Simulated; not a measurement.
**TiNi (P4/mmm): electronic heat capacity and spin susceptibility from the density of states**

Method: DFT PBE, scalar-relativistic, plane waves, PAW.

Plane waves to 420 eV, a k mesh through Γ of 16×16×12 on the computed 2-atom cell and Gaussian smearing (0.10 eV); no spin polarisation.

Relaxed cell: P4/mmm, a = 3.030 Å, b = 3.030 Å, c = 2.971 Å, α = 90.00°, β = 90.00°, γ = 90.00°, 2 atoms in the primitive cell. Whether it is the stable form of this composition wasn't checked.

The density of states at the Fermi level is 2.744 states/eV in the cell of 2 atoms (1 formula unit; both spins, tetrahedra on a 24×24×18 mesh).

Question: What Sommerfeld coefficient and Pauli susceptibility does this give?

Answer: Per formula unit N(E_F) = 2.744 states/eV. γ = (π²/3) k_B² N(E_F) N_A = 2.357 mJ/(mol K²) per state/eV, so γ = 6.5 mJ/(mol K²), a mole of formula units. χ_P = μ_B² N(E_F) N_A = 3.23×10⁻⁵ emu/mol per state/eV gives 8.9×10⁻⁵ emu/mol. This is the bare band result: a measured γ of the same phase is as a rule larger by a factor 1 + λ from phonons and spin fluctuations, the spin part of χ is larger by the Stoner factor, and a measured χ also holds orbital and core terms. N(E_F) at one energy is sensitive to the mesh where the density of states has sharp peaks.

Spin polarisation was left out, and a magnetic state may lie lower.

A ferromagnetic start lost its moments in a first run, so spin was left out; other magnetic orders weren't tried.

The PBE single point behind this (2 atoms in its input) took 26 s on one thread (processor not recorded). Command: `dft run input.yaml --threads 1 --pin off --max-ram 2560MiB --backend cpu --events-out ev --progress --plain --runs-dir out`. The program was a development build.
